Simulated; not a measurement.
All numbers below come from DFT PBE, scalar-relativistic, plane waves, PAW. All cells share a 420 eV cutoff and Γ-centred k meshes spaced at most 0.3 Å⁻¹ (0.19 for metals, 2π included).

These are static lattice energies at zero pressure. Only the structures computed here compete, so a lower one can exist. For metals, differences of a few meV/atom aren't resolved. Spin–orbit coupling is left out. No run is spin-polarised.

3 distinct structures were compared, and only named types are asked about.

**Question.** Which is lower for In₂Au, the cubic Laves (C15) or the fluorite structure, and by how much?

**Answer.** The fluorite structure, by 535 meV/atom. It takes 25.0 Å³/atom against 25.8.

Time and hardware: 6 of the runs behind this (PBE cell relaxation) needed 9 to 77 s of wall time each (median 22 s), on 1 to 2 threads of various AMD EPYC, Arm Neoverse and Intel Xeon processors. Shared hosts; development build.
